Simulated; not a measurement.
LiCNO (R3m) from a database structure (r2SCAN geometry), in the program:

```xyz
4
Lattice="1.6177 0.9340 4.7492 -1.6177 0.9340 4.7492 0.0000 -1.8680 4.7492" Properties=species:S:1:pos:R:3 pbc="T T T"
Li    0.0000    0.0000    0.0938
C     0.0000    0.0000    7.0826
N     0.0000    0.0000    5.8995
O     0.0000    0.0000    8.2955
```

G0W0@r2SCAN with 161 empty bands, a screening cutoff of 140 eV and a 6×6×6 mesh (PAW, contour deformation) gives 7.999 eV over the mesh points, from an r2SCAN gap of 5.354 eV; it sums over 170 bands with 159 plane waves in the screening and a wave cutoff of 500 eV. The G0W0 figures hold for the stated bands, cutoff and mesh and aren't extrapolated. (Simulation; spin polarisation is off.)

Task: Estimate the gap with starting point LDA, with them a wave cutoff of 420 eV.

Result: 7.581 eV (-0.418 eV), from a Kohn-Sham gap of 4.572 eV.

Task: Another run gave a Kohn-Sham gap of 4.901 eV and a G0W0 gap of 7.704 eV, summing over 170 bands with 159 plane waves in the screening and a wave cutoff of 420 eV. What was changed?

Result: Starting point PBE, with them a wave cutoff of 420 eV. The Kohn-Sham gap has moved while bands and screening basis stay; the higher wave cutoff is that of a meta-GGA.

Task: Another run gave a Kohn-Sham gap of 5.354 eV and a G0W0 gap of 7.764 eV, summing over 78 bands with 73 plane waves in the screening and a wave cutoff of 500 eV. What was changed?

Result: Empty bands 69, screening cutoff 80 eV. The counts of bands and plane waves show that both rose or fell; the cutoff follows only within a few eV.

Cost: 4 timed runs behind this (inputs of 4 atoms) needed 2.6 to 8.6 min of wall time each, on 2 threads of Arm Neoverse V1. Launch command: `dft run input.yaml --threads 2 --pin off --max-ram 3686MiB --backend cpu --events-out ev --progress --plain --runs-dir out`. The hosts were shared with other jobs. The program was a development build.
